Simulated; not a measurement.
## LaF3

Level of theory: DFT, r²SCAN, scalar-relativistic, no spin polarisation; plane waves to 500 eV with PAW datasets, Γ-centred 8×8×8 mesh, 0.05 eV Gaussian smearing; PAW files: the program's generated set soft_2.

Space group I4/mmm (No. 139). a = 3.848 Å, b = 3.848 Å, c = 6.634 Å, α = 90.00°, β = 90.00°, γ = 90.00°
| atom | site | symmetry | x | y | z |
| --- | --- | --- | --- | --- | --- |
| La | 2a | 4/mmm | 0.0000 | 0.0000 | 0.0000 |
| F | 4d | -4m2 | 0.5000 | 0.0000 | 0.2500 |
| F | 2b | 4/mmm | 0.5000 | 0.5000 | 0.0000 |

The chain of runs began from a cell from COD that may be a prediction, expanded in volume.

Question: Which orbitals make up the states within about 0.6 eV of each band edge?

Answer: Valence edge: F 2p 98 %. Conduction edge: La 4f 98 %. Shares are among the projected shells; the gap is 5.85 eV.

Density of states (tetrahedra, averaged over 0.4 eV; states/eV per cell of 4 atoms; energy in eV from the Fermi level; projections on Löwdin-orthogonalised atomic orbitals, summed over sites):

```csv
E,total,F 2p,La 4f,La 5d,La 5p,F 2s
-6.85,1.5,1.2,0.0,0.2,0.0,0.0
-6.45,4.0,3.4,0.0,0.4,0.0,0.0
-6.05,5.6,4.8,0.0,0.6,0.1,0.0
-5.65,5.5,4.8,0.1,0.4,0.2,0.0
-5.25,5.5,5.1,0.1,0.2,0.1,0.0
-4.85,4.6,4.3,0.1,0.1,0.1,0.0
-4.45,3.3,3.2,0.0,0.1,0.0,0.0
-4.05,3.0,2.8,0.0,0.1,0.0,0.0
-3.65,6.6,6.3,0.1,0.2,0.0,0.0
-3.25,4.2,4.1,0.0,0.0,0.0,0.0
-2.85,1.2,1.2,0.0,0.0,0.0,0.0
-2.45,0.0,0.0,0.0,0.0,0.0,0.0
-2.05,0.0,0.0,0.0,0.0,0.0,0.0
-1.65,0.0,0.0,0.0,0.0,0.0,0.0
-1.25,0.0,0.0,0.0,0.0,0.0,0.0
-0.85,0.0,0.0,0.0,0.0,0.0,0.0
-0.45,0.0,0.0,0.0,0.0,0.0,0.0
-0.05,0.0,0.0,0.0,0.0,0.0,0.0
0.35,0.0,0.0,0.0,0.0,0.0,0.0
0.75,0.0,0.0,0.0,0.0,0.0,0.0
1.15,0.0,0.0,0.0,0.0,0.0,0.0
1.55,0.0,0.0,0.0,0.0,0.0,0.0
1.95,0.0,0.0,0.0,0.0,0.0,0.0
2.35,0.0,0.0,0.0,0.0,0.0,0.0
2.75,0.1,0.0,0.1,0.0,0.0,0.0
3.15,26.9,0.2,26.4,0.3,0.0,0.1
3.55,8.0,0.2,7.7,0.1,0.0,0.0
3.95,0.2,0.0,0.0,0.1,0.0,0.0
4.35,0.6,0.0,0.0,0.5,0.0,0.0
4.75,1.0,0.1,0.1,0.8,0.0,0.0
5.15,2.0,0.2,0.1,1.7,0.0,0.1
5.55,3.1,0.2,0.0,2.6,0.0,0.1
5.95,3.2,0.2,0.0,2.8,0.0,0.1
```

Formal charges La³⁺, F⁻ balance and leave closed shells on every ion, so a band insulator is expected, and the gap is 5.85 eV.

The gap runs from the anion's p states to empty La levels; semilocal functionals put empty 4f levels too low, so in the real crystal the edge is more likely La 5d.

Kohn–Sham gaps of semilocal functionals lie under measured ones, often by a third or more. Spin–orbit coupling, which matters for such heavy elements, is left out.

Timing: a run of the r2SCAN single point behind this (4 atoms in its input) took 30 s on 2 threads of Intel Xeon Platinum 8259CL (Skylake/Cascade Lake), with a peak memory of 0.61 GiB. Launch command: `dft run input.yaml --threads 2 --pin off --max-ram 3072MiB --backend cpu --events-out ev --progress --plain --runs-dir out`. The host was shared, so the time is rough. The program was a development build.
